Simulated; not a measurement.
**Candidate structures of Cu**

Method: DFT, r2SCAN, all-electron LAPW, scalar-relativistic.

Each cell is taken as listed (from a database or a relaxation; residual pressures are under 0.6 GPa and forces under 0.08 eV/Å), on meshes of about 0.2 Å⁻¹ spacing; energies are extrapolated to zero smearing, with no zero-point or thermal terms. Other structures, the observed one among them, may be missing from this set and lie lower. No run is spin-polarised.

Question: Order the structures by energy per atom, lowest first, and give the differences.
A.
```cif
data_structure
_symmetry_space_group_name_H-M 'I4/mmm'
_symmetry_Int_Tables_number 139
_cell_length_a 2.8856
_cell_length_b 2.8856
_cell_length_c 2.7522
_cell_angle_alpha 90.000
_cell_angle_beta 90.000
_cell_angle_gamma 90.000
_cell_volume 22.92
loop_
_atom_site_label
_atom_site_type_symbol
_atom_site_symmetry_multiplicity
_atom_site_Wyckoff_symbol
_atom_site_fract_x
_atom_site_fract_y
_atom_site_fract_z
_atom_site_occupancy
Cu1 Cu 2 a 0.00000 0.00000 0.00000 1
```
(MP-relaxed cell mp-998890; 18×18×18 mesh on the primitive cell, smearing 0.05 eV, P = 0.2 GPa)
B.
Space group Fm-3m (No. 225). a = 3.577 Å, b = 3.577 Å, c = 3.577 Å, α = 90.00°, β = 90.00°, γ = 90.00°
| atom | site | symmetry | x | y | z |
| --- | --- | --- | --- | --- | --- |
| Cu | 4a | m-3m | 0.0000 | 0.0000 | 0.0000 |
(MP-relaxed cell mp-30; 17×17×17 mesh on the primitive cell, smearing 0.05 eV, P = -0.4 GPa)

Answer: B (0 meV/atom), A (39 meV/atom).

Of two timed runs behind this, the shorter took 18 s of wall time and the longer 52 s, on one thread of AMD EPYC 7R43 (Zen 3), where recorded. Launch command of the longer: `dft run input.yaml --threads 1 --pin off --max-ram 2048MiB --backend cpu --events-out ev --progress --plain --runs-dir out`. Some hosts were shared with other jobs. The program was a development build.
